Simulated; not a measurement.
## A series in volume scale on ZrHg3

Free energy against uniform scaling of the volume at fixed shape and fractions; periodic cell, basis, potentials, k mesh and filling as listed. The results are calculated, by an electronic-structure code.

The cell before it is scaled or strained (space group Pm-3m, No. 221):
```
cell vectors (Å)
   4.3652     0.0000     0.0000
   0.0000     4.3652     0.0000
   0.0000     0.0000     4.3652
atoms (fractions of the cell vectors)
Zr  0.00000  0.00000  0.00000
Hg  0.00000  0.50000  0.50000
Hg  0.50000  0.00000  0.50000
Hg  0.50000  0.50000  0.00000
```

Settings of every row: functional PBE; dispersion none; potentials PAW; wave cutoff 470 eV; density cutoff 1880 eV; k mesh 5x5x5; k shift 0x0x0; occupations fermi dirac; smearing width 0.1 eV; spin none; SCF threshold exponent -8.

Limits: coarse k mesh, up to 40 meV an atom off; stress loosely converged; no spin-orbit coupling, which can matter with elements this heavy.

| row | volume scale | V (Å³/atom) | pressure (GPa) | energy above lowest point (meV/atom) |
| --- | --- | --- | --- | --- |
| 1 | 0.94 | 19.547 | 13.66 | 93 |
| 2 | 0.96 | 19.963 | 10.63 | 61.6 |
| 3 | 0.98 | 20.379 | 7.94 | 37.6 |
| 4 | 1 | 20.795 | 5.56 | 20.1 |
| 5 | 1.02 | 21.211 | 3.46 | 8.5 |
| 6 | 1.04 | 21.626 | 1.59 | 2 |
| 7 | 1.06 | 22.042 | ? | ? |

Question: what pressure should row 7 give?

Worked fit of pressure. Take u = (V_r/V)^(2/3) − 1 with V_r = 20.587 Å³ an atom, which is twice the finite (Eulerian) strain; such expansions in the strain, on which the Birch-Murnaghan equation of state is built, carry the rest volume and the bulk modulus. The shown rows have u = 0.03516, 0.02073, 0.00679, -0.00668, -0.01971, -0.03229. Least squares give pressure = 6.716 + 177.13 × u + 576 × u² GPa; a straight line predicts inner rows, each left out in turn, worse (root mean square 0.25 against 0.01 GPa). The rows lie off it by 0.00, -0.01, -0.01, 0.00, 0.01, -0.01. The withheld row has u = -0.04451, so the fit gives 6.716 + 177.13 × (-0.04451) + 576 × (-0.04451)² = -0.03 GPa.

The calculation gave -0.05 GPa. The fit lies 0.02 GPa (40 % of the value, 0.15 % of the column's range) above it; its largest miss of a shown row is 0.01 GPa. This row lies beyond the range of the fit.

The other values of row 7: energy above lowest point 0 meV/atom.

Run times: 7 timed runs behind this (inputs of 4 atoms) needed 2.1 to 3.2 s of wall time each (median 2.9 s), on one thread (processor not recorded). The program was a development build.
